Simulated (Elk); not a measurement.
# Sb: computed DOS

Space group P2_1/m (No. 11). a = 4.528 Å, b = 4.421 Å, c = 6.500 Å, α = 90.00°, β = 101.72°, γ = 90.00°
```
atom  site  symmetry       x       y       z
  Sb    2e         m  0.6601  0.7500  0.3163
  Sb    2e         m  0.0634  0.2500  0.2372
```

The runs use the primitive cell with vectors (4.528, 0.000, 0.000), (0.000, 4.421, 0.000), (-1.321, 0.000, 6.364) Å, to which the k mesh refers.

The structure is monoclinic, space group P2_1/m (No. 11). The conventional cell has a = 4.528 Å, b = 4.421 Å, c = 6.500 Å, α = 90.00°, β = 101.72°, γ = 90.00°. Sb (site symmetry m) is surrounded by 3 Sb at 2.92 to 2.98 Å. Sb (site symmetry m) is surrounded by 3 Sb at 2.92 to 2.98 Å.

The cell is the one relaxed in the Materials Project (mp-567409), not relaxed further here; entries there can be hypothetical.

No spin–orbit coupling, which matters for the heavy atoms here.

All numbers below come from Elk 11.2.3 with local patches, DFT, PBE, all-electron APW+lo, Dirac cores, scalar-relativistic bands.

Numerical set-up: a Γ-centred 7×7×5 k mesh, Fermi–Dirac smearing of 0.0544 eV, R·Kmax = 8 on the mean sphere radius, lmax = 10, no spin polarisation; no run of a second program bears this one out, and levels, gaps and moments can depend on Elk's basis and start.

States per eV and cell, averaged over 0.4 eV, from -5.9 to 3.9 eV, with energies (bin centres) from the Fermi level; empty bins are left out. The partial columns, the largest 5 alone, are parts inside the muffin-tin spheres by angular momentum, or the part between the spheres (interstitial), summed over atoms of an element.

```
E (eV)  total  interstitial  Sb p  Sb s  Sb d  Sb f
  -5.8   0.14          0.03  0.01  0.10  0.00  0.00
  -5.4   0.02          0.01  0.01  0.01  0.00  0.00
  -5.0   0.30          0.18  0.12  0.00  0.00  0.00
  -4.7   0.95          0.55  0.37  0.02  0.01  0.00
  -4.3   1.66          0.94  0.65  0.05  0.01  0.00
  -3.9   2.35          1.31  0.96  0.06  0.02  0.00
  -3.5   2.74          1.49  1.14  0.08  0.03  0.00
  -3.1   2.68          1.41  1.13  0.09  0.03  0.01
  -2.7   2.86          1.48  1.22  0.11  0.04  0.01
  -2.3   2.98          1.51  1.28  0.13  0.05  0.01
  -2.0   3.02          1.49  1.32  0.15  0.05  0.01
  -1.6   3.36          1.61  1.52  0.17  0.06  0.01
  -1.2   3.19          1.47  1.51  0.14  0.06  0.01
  -0.8   2.71          1.22  1.30  0.13  0.05  0.01
  -0.4   1.89          0.85  0.88  0.11  0.04  0.01
   0.0   0.69          0.32  0.30  0.05  0.02  0.00
   0.4   1.54          0.74  0.63  0.11  0.05  0.01
   0.7   2.43          1.18  0.99  0.16  0.08  0.01
   1.1   2.38          1.19  0.97  0.13  0.09  0.01
   1.5   2.61          1.30  1.08  0.12  0.10  0.02
   1.9   3.09          1.50  1.32  0.12  0.13  0.02
   2.3   3.33          1.57  1.49  0.11  0.13  0.02
   2.7   3.01          1.38  1.39  0.09  0.12  0.02
   3.1   2.83          1.31  1.29  0.09  0.13  0.02
   3.4   3.14          1.46  1.40  0.10  0.15  0.02
   3.8   3.04          1.35  1.43  0.10  0.13  0.02
```

Problem. Which of the resolved shells contributes most within 0.3 eV of the Fermi level?

Solution. Sb p, with 42 % of all states there; Sb s follows with 7 %.

A run of the Elk calculation behind this (4 atoms in its input) took 6.8 min of wall time on one thread of Arm Neoverse V1. The command was `OMP_NUM_THREADS=1 elk`. The host was shared, so the time is rough.
